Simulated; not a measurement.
Set up this calculation, as the native input.

| Quantity | Value |
| --- | --- |
| Task | relaxation of cell and atoms |
| Functional | BLYP |
| Potentials or basis | built-in PAW |
| Cutoff | 420 eV (not typed: the program's choice for these potentials) |
| k mesh | 6 × 9 × 6 |
| Occupations | fermi-dirac, width 0.05 eV |
| Spin | no spin polarisation |

The system is TiAu.

```
CELL_PARAMETERS angstrom
4.61507 0.00000 0.00000
0.00000 2.95519 0.00000
0.00000 0.00000 4.94751
ATOMIC_POSITIONS crystal
Au 0.75000 0.50000 0.67589
Au 0.25000 0.50000 0.32411
Ti 0.75000 0.00000 0.17981
Ti 0.25000 0.00000 0.82019
```

The cell is a database's computed one.

The input as run:

input.yaml

```yaml
crystal:
  lattice:
    - [4.61507137, 0.0, 0.0]
    - [0.0, 2.9551944, 0.0]
    - [0.0, 0.0, 4.947513]
  atoms:
    - { symbol: Au, position: [0.75, 0.5, 0.67588952] }
    - { symbol: Au, position: [0.25, 0.5, 0.32411048] }
    - { symbol: Ti, position: [0.75, 0.0, 0.17980949] }
    - { symbol: Ti, position: [0.25, 0.0, 0.82019051] }
hamiltonian:
  xc: blyp
  pseudopotentials: { kind: paw }
kpoints:
  mp_grid: { grid: [6, 9, 6] }
scf:
  occupations: { method: fermi_dirac, width: 0.05 }
output:
  forces: true
  stress: true
relax:
  f_tol: 0.01
  max_steps: 40
  cell: { stress_tol: 0.05 }
```

Potentials or basis: built-in PAW.

Run with:

```bash
$ dft run input.yaml --threads 2 --pin off --max-ram 5632MiB --backend cpu --events-out ev --progress --plain --runs-dir out
```

Results of the run:

- Relaxed volume: 17.85 Å³/atom
- Relaxed cell: a = 4.777 Å, b = 2.976 Å, c = 5.022 Å, α = 90.00°, β = 90.00°, γ = 90.00°
- Space group after relaxing (to 0.05 Å): Pmma (No. 51)
- Energy gained by relaxing: 30.7 meV/atom
- Ionic steps: 6
- Pressure after relaxing: 0.0 GPa

Caveat: the plane-wave basis is chosen anew once the cell has moved, so the energies of steps on either side of that aren't comparable; the PAW data sets come from PBE, with cores solved anew for the run's functional, which leaves a small shift of forces and pressure.

It took 10 s on 2 threads of AMD EPYC 9R45 96-Core Processor (Zen 5), on a shared host, peak memory 0.54 GiB.
